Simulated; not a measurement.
Crystal: EuGe3Pt.

```
CELL_PARAMETERS angstrom
-2.23165 2.23165 5.03125
2.23165 -2.23165 5.03125
2.23165 2.23165 -5.03125
ATOMIC_POSITIONS crystal
Pt 0.64751 0.64751 0.00000
Eu 0.00000 0.00000 0.00000
Ge 0.25688 0.75688 0.50000
Ge 0.75688 0.25688 0.50000
Ge 0.40450 0.40450 0.00000
```

Base run:

| Property | Result |
| --- | --- |
| Program | unnamed code |
| Functional | r2SCAN |
| Potentials or basis | built-in PAW |
| Cutoff | 500 eV |
| Density cutoff | 2000 eV |
| k mesh | 8 × 8 × 8 |
| Occupations | fermi-dirac, width 0.05 eV |
| Spin | collinear spin, ferromagnetic start |
| Starting moments | [0.0, 7.0, 0.0, 0.0, 0.0] μB |

Its results: band gap on the k mesh none (metal or under the smearing width); pressure 0.3 GPa; net moment 6.81 μB per cell; site moments Pt -0.02; Eu +6.80; Ge -0.02, -0.01 μB; largest force 0.125 eV/Å.

Task: The run is repeated on the same cell with these changes: functional from r2SCAN to BLYP; cutoff from 500 eV to 420 eV; density cutoff from 2000 eV to 1680 eV. What comes out?

Result: Band gap on the k mesh none (metal or under the smearing width); pressure 8.6 GPa; net moment 6.78 μB per cell; site moments Pt -0.01; Eu +6.76; Ge -0.01 μB; largest force 0.279 eV/Å.

Caveats: without U or exact exchange the f levels are misplaced, which can close gaps and shift moments and volumes; the PAW data sets come from PBE, with cores solved anew for the run's functional, which leaves a small shift of forces and pressure; the magnetic or orbital state may not be the lowest (some runs); the potentials were made for another functional, which shifts forces and pressure (some runs).

Not every run made on this cell is shown here.

Wall-clock times with 5 atoms in the input: BLYP band structure, 95 s on 2 threads of Intel Xeon Platinum 8488C (Sapphire Rapids); r2SCAN band structure, 3.8 min on 2 threads of AMD EPYC 7R43 (Zen 3). Launch command: `dft run input.yaml --threads 2 --pin off --max-ram 5632MiB --backend cpu --events-out ev --progress --plain --runs-dir out`. Each time covers all that its run computed. The hosts were shared, so the times are rough. The program was a development build.
